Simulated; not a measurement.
Input file:

```yaml
crystal:
  lattice:
    - [0.0, 2.8270019657, 2.8270019657]
    - [2.8270019657, 0.0, 2.8270019657]
    - [2.8270019657, 2.8270019657, 0.0]
  atoms:
    - { symbol: Sn, position: [0.5, 0.5, 0.5] }
    - { symbol: P, position: [0.0, 0.0, 0.0] }
basis:
  ecutwfc: 420
kpoints:
  mp_grid: { grid: [14, 14, 14] }
hamiltonian:
  xc: pbe
scf:
  occupations: { method: gaussian, width: 0.1 }
output:
  forces: true
  stress: true
  eigenvalues: true
  populations: true
```

It can be run as
```bash
dft run input.yaml --threads 1 --pin off --backend cpu --events-out ev --progress --plain --runs-dir out  # memory cap (--max-ram) not shown
```

The calculation used DFT PBE, scalar-relativistic, plane waves, PAW.

Abridged output:

```
Pseudopotentials: kind: paw
Pseudopotential: Sn, paw, valence charge 14, recommended cutoff 420 eV (normal)
Pseudopotential: P, paw, valence charge 5, recommended cutoff 420 eV (normal)
Functional definition: PBE
Crystal: 2 atoms, lattice volume = 45.186 Å³
Basis set: ecut = 420 eV, 893 PW (Γ), exchange–correlation on 54×54×54 points (8 copies of the dense FFT grid, shifted against one another)
Bands: 14, of which v1, the nominal top of the filled ones, is band 10 counted from 1 (9 counted from 0)
Symmetry: 48 space group operations
Space group: Fm-3m (ITA 225), of the structure as read, at distance tolerance 3.6e-5 Å
k-points: 104 of 2744
Initial density: superposition of atomic densities (neutral atoms: chi_scale 0, normalization atom), corrected by the library's trained network
Initial wavefunctions: pseudopotential atomic-orbital guess
Functional: x = pbe(κ = 0.804, μ = 0.21951497), c = pbe(β = 0.06672455)
SCF iter   1: F=—  HF=-6779.924101 eV  |F-HF|=—  |Δ(HF+E_count)|=         —  Δρ=1.28e-3  dr2=1.30e-3  ethr=1.77e-3  ⟨swp⟩=5.9  Hψ=8790  notcnv=0
SCF iter   2: F=—  HF=-6779.923129 eV  |F-HF|=—  |Δ(HF+E_count)|=   9.72e-4  Δρ=7.39e-4  dr2=4.03e-4  ethr=6.82e-6  ⟨swp⟩=2.4  Hψ=3358  notcnv=0  defer=2
SCF iter   3: F=—  HF=-6779.923065 eV  |F-HF|=—  |Δ(HF+E_count)|=   6.33e-5  Δρ=2.63e-4  dr2=4.72e-5  ethr=2.12e-6  ⟨swp⟩=2.7  Hψ=2424  notcnv=0  defer=2
SCF iter   4: F=—  HF=-6779.923074 eV  |F-HF|=—  |Δ(HF+E_count)|=   8.22e-6  Δρ=1.37e-4  dr2=5.25e-6  ethr=2.49e-7  ⟨swp⟩=2.0  Hψ=1766  notcnv=0  defer=2
SCF iter   5: F=—  HF=-6779.923075 eV  |F-HF|=—  |Δ(HF+E_count)|=   1.16e-6  Δρ=3.88e-5  dr2=6.01e-7  ethr=2.76e-8  ⟨swp⟩=2.0  Hψ=2411  notcnv=0  defer=2
SCF iter   6: F=-6779.923075 eV  HF=-6779.923075 eV  |F-HF|=6.86e-8  |Δ(HF+E_count)|=   9.24e-8  Δρ=1.43e-5  dr2=8.30e-8  ethr=5.26e-10  ⟨swp⟩=8.0  Hψ=7846  notcnv=0
SCF 1 converged in 6 iterations: F = -6779.923075 eV  dr2 = 8.30e-8
SCF converged after 6 iterations
Free energy (F): -6779.923075 eV
Harris-Foulkes:  -6779.923075 eV  (|F-HF|=6.86e-8)
Internal energy: -6779.921141 eV  (E = F + TS)
E sigma→0 (E₀):  -6779.922108 eV
Entropy (-TS):   -0.001933 eV (-0.967 meV/atom)
Fermi energy:    9.499040 eV
--- Per-component energies (eV) ---
  E_band       = -81.229302
  E_kinetic    = 254.572325
  E_local      = -986.327260  (includes V_loc(G=0)·N_el)
  E_nonlocal   = 1.610109
  E_hartree    = 584.002634
  E_xc         = -443.130545
  E_vxc        = -155.670694  (∫ρ·V_xc dr)
  E_paw        = -4706.093971  (= ΣΔE_a)
  E_vpaw       = -363.432087  (= ΣTr[D̂ρ^β])
  E_aug_tail   = 0.000003  (compensation charges beyond the density's cutoff)
  E_ewald      = -1484.554438
  E_smearing   = -0.001933  (= −TS)
--- Forces (eV/Å), atoms counted from 1 ---
  atom   1  Sn     0.00000000     0.00000000     0.00000000
  atom   2  P      0.00000000     0.00000000     0.00000000
--- Stress (GPa, compression-positive) ---
       -2.286959       0.000000       0.000000
        0.000000      -2.286959       0.000000
        0.000000       0.000000      -2.286959
  P = ⅓ Tr σ = -2.2870 GPa (-22.870 kbar)
--- Band table (eV; the first three rows and the last of 104) ---
  k-point 0: bands = ["-11.9998", "-11.9998", "-11.9963", "-11.9963", "-11.9963", "-3.2235", "7.3724", "8.3127", "8.3127", "8.3127", "15.2791", "15.2791", "15.2791", "15.3281"]
  k-point 1: bands = ["-12.0003", "-12.0003", "-11.9961", "-11.9953", "-11.9953", "-3.1601", "6.6750", "8.3180", "8.3180", "8.8970", "14.6250", "14.7139", "14.7139", "15.5363"]
  k-point 2: bands = ["-12.0021", "-12.0021", "-11.9955", "-11.9917", "-11.9917", "-2.9712", "5.6007", "8.3382", "8.3382", "9.6219", "13.8221", "13.8221", "13.8918", "15.7917"]
  k-point 103: bands = ["-12.0316", "-11.9954", "-11.9914", "-11.9800", "-11.9598", "-0.1535", "2.6719", "4.5220", "5.0322", "9.8199", "12.3256", "14.5652", "15.7939", "17.9683"]
--- Löwdin populations: 2 sites ---
  site symbol q [e]
     0     Sn     13.6192
     1      P      5.3093
  spilling = 0.003759 (of n_electrons = 19.000000)
```

The calculation finished and met its thresholds.

Timing: the PBE single point behind this (2 atoms in its input) needed 2.6 s (wall time) on one thread (processor not recorded). The program was a development build.
